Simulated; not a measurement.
# Collinear states of KCrO2

Method: DFT r2SCAN, scalar-relativistic, plane waves, PAW.

```
CELL_PARAMETERS angstrom
1.52212 0.87880 5.96407
-1.52212 0.87880 5.96407
0.00000 -1.75760 5.96407
ATOMIC_POSITIONS crystal
K 0.00000 0.00000 0.00000
Cr 0.50000 0.50000 0.50000
O 0.22410 0.22410 0.22410
O 0.77590 0.77590 0.77590
```

```json
{"plane-wave cutoff": "500 eV", "Γ-centred k-mesh": "12×12×12", "occupation rule": "Gaussian smearing, 0.02 eV", "list of starting moments (μB, in atom order)": "0 3 0 0", "check for lower electronic states after the SCF": "asked for but not made"}
```

All runs keep this geometry, which isn't relaxed for the lowest state (largest force there 0.226 eV/Å, pressure 0.0 GPa) and needn't be a stable compound; relaxing each order would shift the differences by some 20 meV/atom, going by the pressures and a bulk modulus of about 150 GPa. No Hubbard U is used, and semilocal functionals often make open-shell oxides metallic. Site moments are spin moments in atom-centred spheres that scale with the neighbour distance. The states are those that the runs reached from these starts; a lower one can exist. No antiferromagnetic start is among these.

Question: Order the starts by the energy of the state that they reach, lowest first.
A. no spin
B. ferromagnetic

Answer: B (0.00 meV/atom), A (587 meV/atom).

```tsv
start	ends	energy above lowest (meV/atom)	site moments (μB)	gap on mesh (eV)	P (GPa)
no spin	non-magnetic	587	none over 0.05	metal	-7.9
ferromagnetic	ferromagnetic	0.00	Cr +2.49	2.26	0.0
```

Cost: 2 runs of about 1.7 core-minutes in all, on Arm Neoverse V2 (shared hosts).